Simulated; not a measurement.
# TiRh (P4/mmm): convergence with scf convergence dr2 threshold

Aim: find how far scf convergence dr2 threshold must go before the results for TiRh settle, at r2SCAN. This setting moves, with any that are tied to it; all else stays.

Everything below comes from runs of the program. Logs are shortened: lines on timing, memory, paths and dates and some standing lists are left out, and cuts for length are marked.

## Step 1: The crystal as given

Symmetry: P4/mmm, No. 123, tetragonal system. The conventional cell has a = 2.988 Å, b = 2.988 Å, c = 3.350 Å, α = 90.00°, β = 90.00°, γ = 90.00°. Around Rh (site symmetry 4/mmm) lie 8 Ti at 2.70 Å and 4 Rh at 2.99 Å. Ti (site symmetry 4/mmm) is surrounded by 8 Rh at 2.70 Å and 4 Ti at 2.99 Å.

## Step 2: With scf convergence dr2 threshold 0.01

Contents of input.yaml:

```yaml
crystal:
  lattice:
    - [2.988, 0.0, 0.0]
    - [0.0, 2.988, 0.0]
    - [0.0, 0.0, 3.35]
  atoms:
    - { symbol: Rh, position: [0.0, 0.0, 0.0] }
    - { symbol: Ti, position: [0.5, 0.5, 0.5] }
hamiltonian:
  xc: r2scan
  pseudopotentials: { kind: paw, level: accurate }
kpoints:
  mp_grid: { grid: [8, 8, 7] }
scf:
  occupations: { method: methfessel_paxton, width: 0.05 }
  convergence: { dr2_threshold: 0.01 }
output:
  forces: true
  stress: true
  eigenvalues: true
```

Potentials or basis: built-in PAW earlier set.

Run with:

```
dft run input.yaml --threads 2 --pin off --max-ram 5632MiB --backend cpu --events-out ev --progress --plain --runs-dir out
```

Run time: 7.4 s. Hardware: 2 threads of Arm Neoverse V1, shared host; peak memory 0.5 GiB.

What came out:

```yaml
Free_energy: -8922.1966 eV
Pressure: -3.2 GPa
Band_gap_on_the_k_mesh: none (metal or under the smearing width)
```

## Step 3: With scf convergence dr2 threshold 0.001

input.yaml: that of step 2 with these lines changed.

```diff
@@ -15,3 +15,3 @@
   occupations: { method: methfessel_paxton, width: 0.05 }
-  convergence: { dr2_threshold: 0.01 }
+  convergence: { dr2_threshold: 0.001 }
 output:
```

Potentials or basis: built-in PAW earlier set.

Run with:

```
dft run input.yaml --threads 2 --pin off --max-ram 5632MiB --backend cpu --events-out ev --progress --plain --runs-dir out
```

Run time: 6.9 s. Hardware: 2 threads of Arm Neoverse V1, shared host; peak memory 0.5 GiB.

What came out:

```yaml
Free_energy: -8922.1968 eV
Pressure: -3.2 GPa
Band_gap_on_the_k_mesh: none (metal or under the smearing width)
```

## Step 4: With scf convergence dr2 threshold 0.0001

input.yaml: that of step 3 with these lines changed.

```diff
@@ -15,3 +15,3 @@
   occupations: { method: methfessel_paxton, width: 0.05 }
-  convergence: { dr2_threshold: 0.001 }
+  convergence: { dr2_threshold: 0.0001 }
 output:
```

Run with:

```
dft run input.yaml --threads 2 --pin off --max-ram 5632MiB --backend cpu --events-out ev --progress --plain --runs-dir out
```

Run time: 7 s. Hardware: 2 threads of Arm Neoverse V1, shared host; peak memory 0.5 GiB.

What came out:

```yaml
Free_energy: -8922.1968 eV
Pressure: -3.2 GPa
Band_gap_on_the_k_mesh: none (metal or under the smearing width)
```

## Step 5: With scf convergence dr2 threshold 1e-05

input.yaml: that of step 4 with these lines changed.

```diff
@@ -15,3 +15,3 @@
   occupations: { method: methfessel_paxton, width: 0.05 }
-  convergence: { dr2_threshold: 0.0001 }
+  convergence: { dr2_threshold: 1.0e-05 }
 output:
```

Run with:

```
dft run input.yaml --threads 2 --pin off --max-ram 5632MiB --backend cpu --events-out ev --progress --plain --runs-dir out
```

It took 7.8 s on 2 threads of Arm Neoverse V1, shared host; peak memory 0.5 GiB.

What came out:

- Free energy: -8922.1968 eV
- Pressure: -3.2 GPa
- Band gap on the k mesh: none (metal or under the smearing width)

## Step 6: With scf convergence dr2 threshold 1e-06

input.yaml: that of step 5 with these lines changed.

```diff
@@ -15,3 +15,3 @@
   occupations: { method: methfessel_paxton, width: 0.05 }
-  convergence: { dr2_threshold: 1.0e-05 }
+  convergence: { dr2_threshold: 1.0e-06 }
 output:
```

Potentials or basis: built-in PAW earlier set.

Run with:

```
dft run input.yaml --threads 2 --pin off --max-ram 5632MiB --backend cpu --events-out ev --progress --plain --runs-dir out
```

Run time: 7.2 s. Hardware: 2 threads of Arm Neoverse V1, shared host; peak memory 0.5 GiB.

It converged, with:

* Free energy: -8922.1968 eV
* Pressure: -3.2 GPa
* Band gap on the k mesh: none (metal or under the smearing width)

## Step 7: With scf convergence dr2 threshold 1e-07

input.yaml: that of step 6 with these lines changed.

```diff
@@ -15,3 +15,3 @@
   occupations: { method: methfessel_paxton, width: 0.05 }
-  convergence: { dr2_threshold: 1.0e-06 }
+  convergence: { dr2_threshold: 1.0e-07 }
 output:
```

Run with:

```
dft run input.yaml --threads 2 --pin off --max-ram 5632MiB --backend cpu --events-out ev --progress --plain --runs-dir out
```

Wall time 7.1 s (2 threads of Arm Neoverse V1, shared host); peak memory 0.5 GiB.

The run converged. Its results:

```yaml
Free_energy: -8922.1968 eV
Pressure: -3.2 GPa
Band_gap_on_the_k_mesh: none (metal or under the smearing width)
```

## Step 8: With scf convergence dr2 threshold 1e-09

input.yaml: that of step 7 with these lines changed.

```diff
@@ -15,3 +15,3 @@
   occupations: { method: methfessel_paxton, width: 0.05 }
-  convergence: { dr2_threshold: 1.0e-07 }
+  convergence: { dr2_threshold: 1.0e-09 }
 output:
```

Run with:

```
dft run input.yaml --threads 2 --pin off --max-ram 5632MiB --backend cpu --events-out ev --progress --plain --runs-dir out
```

Run time: 7.6 s. Hardware: 2 threads of Arm Neoverse V1, shared host; peak memory 0.5 GiB.

It converged, with:

| Quantity | Value |
| --- | --- |
| Free energy | -8922.1968 eV |
| Pressure | -3.2 GPa |
| Band gap on the k mesh | none (metal or under the smearing width) |

## Step 9: With scf convergence dr2 threshold 1e-11

input.yaml: that of step 8 with these lines changed.

```diff
@@ -15,3 +15,3 @@
   occupations: { method: methfessel_paxton, width: 0.05 }
-  convergence: { dr2_threshold: 1.0e-09 }
+  convergence: { dr2_threshold: 1.0e-11 }
 output:
```

Potentials or basis: built-in PAW earlier set.

Run with:

```
dft run input.yaml --threads 2 --pin off --max-ram 5632MiB --backend cpu --events-out ev --progress --plain --runs-dir out
```

The log of the run:

```text
Warning: RAYON_NUM_THREADS=2 ignored (pool sized by the plan → 2); use --threads N
Engine: dft, aarch64-unknown-linux-gnu
Pseudopotentials: kind: paw, level: accurate
Pseudopotential: Rh, paw, valence charge 17, recommended cutoff 640 eV (high), Rh.paw
Pseudopotential: Ti, paw, valence charge 12, recommended cutoff 910 eV (high), Ti.paw
Functional definition: r2SCAN
  parameter k0 = 0.174
  parameter k1 = 0.065
  parameter a1 = 4.9479
  exchange = r2scan_x(k0 = k0, k1 = k1, a1 = a1)
  correlation = r2scan_c
Crystal: 2 atoms, lattice volume = 29.909 Å³
Basis set: ecut = 910 eV, 1905 PW (Γ), exchange–correlation on 120×120×144 points (64 copies of the dense FFT grid, shifted against one another)
Bands: 19, of which v1, the nominal top of the filled ones, is band 15 counted from 1 (14 counted from 0)
Symmetry: 16 space group operations
Space group: P4/mmm (ITA 123), of the structure as read, at distance tolerance 3.1e-5 Å
k-points: 60 of 448
Non-local potential: Rh, projectors of the file, l = 0: 2, l = 1: 3, l = 2: 2, l = 3: 1
Non-local potential: Ti, projectors of the file, l = 0: 2, l = 1: 2, l = 2: 2, l = 3: 1
PAW form: soft (Blöchl's): semilocal exchange-correlation on the pseudo side does not see the compensation charge
PAW frozen core: Rh, regenerated for the run's functional (the file was generated under x = pbe(κ = 0.804, μ = 0.2195149727645171), c = pbe(β = 0.06672455060314922))
PAW frozen core: Ti, regenerated for the run's functional (the file was generated under x = pbe(κ = 0.804, μ = 0.2195149727645171), c = pbe(β = 0.06672455060314922))
PAW one-centre angular grid: Rh, 590 points (default); XC on 185 of its mesh's 391 points in the sphere
PAW one-centre angular grid: Ti, 590 points (default); XC on 160 Gauss nodes
Initial density: superposition of atomic densities (chi_scale 0.1, normalization cell, long waves kept (reshape's long-wave potential 0.00 eV rms))
Initial wavefunctions: pseudopotential atomic-orbital guess
Functional: x = r2scan, c = r2scan; τ floored in thin density (d = 2e-4 eV/Å³)
SCF iter   1: F=—  HF=-8923.661333 eV  |F-HF|=—  |Δ(HF+E_count)|=         —  Δρ=1.50e-1  dr2=6.99e0  dr2_τ=5.68e-1  ethr=3.10e-3  ⟨swp⟩=5.5  Hψ=4872  notcnv=0
preconditioner: auto → none  [metal: Δε(μ)=0.030 eV  Ē_g=5.231 eV  σ=0.050 eV  W_gap=0.47  n_scr=6 (ndim 8)  ℏωp=24.5 eV  f_vac=0.000  D(μ)=3.37/eV (n_scr^D=40)  sad-step TF]
SCF iter   2: F=—  HF=-8922.269510 eV  |F-HF|=—  |Δ(HF+E_count)|=    1.39e0  S|Δr|=    0.00e0  Δρ=6.42e-2  dr2=1.89e0  dr2_τ=5.01e-1  ethr=3.10e-3  ⟨swp⟩=2.1  Hψ=2725  notcnv=0  defer=23
SCF iter   3: F=—  HF=-8923.315487 eV  |F-HF|=—  |Δ(HF+E_count)|=    1.05e0  S|Δr|=    0.00e0  Δρ=1.77e-1  dr2=1.51e1  dr2_τ=2.55e0  ethr=3.10e-3  ⟨swp⟩=3.4  Hψ=2791  notcnv=0  defer=24  recentre
SCF iter   4: F=—  HF=-8922.188907 eV  |F-HF|=—  |Δ(HF+E_count)|=    1.13e0  S|Δr|=    0.00e0  Δρ=3.00e-2  dr2=3.50e-1  dr2_τ=4.91e-2  ethr=3.10e-3  ⟨swp⟩=3.5  Hψ=2466  notcnv=0  defer=27
SCF iter   5: F=—  HF=-8922.214250 eV  |F-HF|=—  |Δ(HF+E_count)|=   2.53e-2  S|Δr|=    0.00e0  Δρ=1.57e-2  dr2=1.03e-1  dr2_τ=1.87e-2  ethr=1.21e-3  ⟨swp⟩=3.1  Hψ=2281  notcnv=0  defer=23
SCF iter   6: F=—  HF=-8922.199719 eV  |F-HF|=—  |Δ(HF+E_count)|=   1.45e-2  S|Δr|=    0.00e0  Δρ=7.29e-3  dr2=2.39e-2  dr2_τ=1.36e-3  ethr=3.56e-4  ⟨swp⟩=2.0  Hψ=1419  notcnv=0  defer=24
SCF iter   7: F=—  HF=-8922.196835 eV  |F-HF|=—  |Δ(HF+E_count)|=   2.88e-3  S|Δr|=    0.00e0  Δρ=8.95e-4  dr2=2.85e-4  dr2_τ=8.54e-6  ethr=8.23e-5  ⟨swp⟩=2.0  Hψ=1482  notcnv=0  defer=24
SCF iter   8: F=—  HF=-8922.196833 eV  |F-HF|=—  |Δ(HF+E_count)|=   1.78e-6  S|Δr|=    0.00e0  Δρ=1.53e-4  dr2=5.61e-6  dr2_τ=6.13e-7  ethr=9.84e-7  ⟨swp⟩=2.1  Hψ=1499  notcnv=0  defer=24
SCF iter   9: F=—  HF=-8922.196820 eV  |F-HF|=—  |Δ(HF+E_count)|=   1.28e-5  S|Δr|=    0.00e0  Δρ=4.59e-5  dr2=3.38e-7  dr2_τ=4.76e-8  ethr=1.93e-8  ⟨swp⟩=2.2  Hψ=1579  notcnv=0  defer=24
SCF iter  10: F=—  HF=-8922.196827 eV  |F-HF|=—  |Δ(HF+E_count)|=   6.56e-6  S|Δr|=    0.00e0  Δρ=1.10e-5  dr2=4.32e-8  dr2_τ=7.31e-9  ethr=1.16e-9  ⟨swp⟩=2.0  Hψ=1953  notcnv=0  defer=24
SCF iter  11: F=—  HF=-8922.196827 eV  |F-HF|=—  |Δ(HF+E_count)|=   8.84e-9  S|Δr|=    0.00e0  Δρ=8.47e-7  dr2=9.21e-11  dr2_τ=6.86e-11  ethr=1.49e-10  ⟨swp⟩=2.7  Hψ=1855  notcnv=0  defer=24
SCF iter  12: F=—  HF=-8922.196827 eV  |F-HF|=—  |Δ(HF+E_count)|=  5.09e-11  S|Δr|=    0.00e0  Δρ=2.21e-7  dr2=1.69e-11  dr2_τ=2.34e-12  ethr=1.00e-12  ⟨swp⟩=8.0  Hψ=5533  notcnv=0
SCF iter  13: F=-8922.196827 eV  HF=-8922.196827 eV  |F-HF|=0.00e0  |Δ(HF+E_count)|=    0.00e0  S|Δr|=    0.00e0  Δρ=2.03e-8  dr2=6.38e-14  dr2_τ=2.47e-14  ethr=1.00e-12  ⟨swp⟩=5.3  Hψ=4439  notcnv=0
SCF 1 converged in 13 iterations: F = -8922.196827 eV  dr2 = 6.38e-14
SCF converged after 13 iterations
Stability not checked: this state was not tested for a lower state beside it, because cold or Methfessel-Paxton smearing, or corrected tetrahedra, fill the levels in a way that the test cannot read (fill_not_monotonic; see scf.lower_state_search)
Free energy (F): -8922.196827 eV
Harris-Foulkes:  -8922.196827 eV  (|F-HF|=0.00e0)
Internal energy: -8922.196550 eV  (E = F + TS)
E sigma→0 (E₀):  -8922.196758 eV
Entropy (-TS):   -0.000276 eV (-0.138 meV/atom)
Fermi energy:    18.349921 eV
--- Per-component energies (eV) ---
  E_band       = -295.323428
  E_kinetic    = 1204.090750
  E_local      = -3275.027756  (includes V_loc(G=0)·N_el)
  E_nonlocal   = 809.933454
  E_hartree    = 954.089536
  E_xc         = -422.113268
  E_vxc        = -617.516350  (∫ρ·V_xc dr)
  E_paw        = -4585.211099  (= ΣΔE_a)
  E_vpaw       = -369.093249  (= ΣTr[D̂ρ^β])
  E_aug_tail   = -0.000061  (compensation charges beyond the density's cutoff)
  E_vtau       = 44.110719  (kinetic-family band-sum trace: ∫τ·v_τ [+ j·A + Jᵃ·Aᵃ] dr)
  E_ewald      = -3607.338717
  E_core_change = -0.619388  (= ΣΔE_core)
  E_smearing   = -0.000276  (= −TS)
  E_closure    = -0.000000  (closes the sum)
  Σ components = -8922.196827   (vs F -8922.196827, Δ=0.00e0)
--- Forces (eV/Å), atoms counted from 1 ---
  atom   1  Rh    -0.00000000     0.00000000     0.00000000
  atom   2  Ti     0.00000000     0.00000000     0.00000000
  max |Σ_I F_I| component: 3.16e-30 eV/Å
--- Stress (GPa, compression-positive) ---
       -4.138439       0.000000       0.000000
        0.000000      -4.138439       0.000000
        0.000000       0.000000      -1.215557
  P = ⅓ Tr σ = -3.1641 GPa (-31.641 kbar)
--- Band table (eV; the first three rows and the last of 60) ---
  k-point 0: bands = ["-62.9090", "-41.6651", "-29.9696", "-29.9352", "-29.9352", "-16.7786", "-16.6893", "-16.6893", "10.4273", "12.8304", "12.9807", "15.6906", "15.6906", "16.3724", "18.6741", "19.6236", "20.9187", "20.9806", "20.9806"]
  k-point 1: bands = ["-62.9086", "-41.6645", "-29.9753", "-29.9343", "-29.9343", "-16.8007", "-16.6899", "-16.6899", "10.7799", "13.0334", "13.1230", "15.7080", "15.7080", "16.4384", "18.3990", "19.5561", "20.5575", "20.5575", "20.8095"]
  k-point 2: bands = ["-62.9076", "-41.6632", "-29.9883", "-29.9322", "-29.9322", "-16.8501", "-16.6912", "-16.6912", "11.7253", "13.4980", "13.5435", "15.7624", "15.7624", "16.5985", "17.7372", "19.1355", "19.7529", "19.7529", "20.5535"]
  k-point 59: bands = ["-62.8854", "-41.5992", "-30.0619", "-30.0619", "-29.9766", "-16.9453", "-16.9453", "-16.8254", "13.6523", "14.1316", "14.1316", "15.7801", "16.7402", "16.7402", "17.5506", "17.8871", "20.6933", "21.2240", "26.6640"]
```

Run time: 9 s. Hardware: 2 threads of Arm Neoverse V1, shared host; peak memory 0.5 GiB.

What came out:

* Free energy: -8922.1968 eV
* Pressure: -3.2 GPa
* Band gap on the k mesh: none (metal or under the smearing width)

## Step 10: Result

```csv
scf convergence dr2 threshold,"energy less the tightest run, at zero smearing (meV/atom)",pressure (GPa),SCF cycles,CPU time (s),peak memory (GiB)
0.01,0.10,-3.24,7,15,0.5
0.001,0.00,-3.17,8,14,0.5
0.0001,0.00,-3.17,8,14,0.5
1e-05,0.00,-3.17,9,15,0.5
1e-06,0.00,-3.17,9,14,0.5
1e-07,0.00,-3.16,10,14,0.5
1e-09,0.00,-3.16,11,15,0.5
1e-11,0.00,-3.16,13,18,0.5
```

Against the tightest run, the energy stays within 1 meV/atom from 0.01 on; the pressure stays within 0.1 GPa from 0.01 on. The tightest run that finished is the yardstick and may itself not be fully converged.

Caveats: the PAW data sets come from PBE, with cores solved anew for the run's functional, which leaves a small shift of forces and pressure.
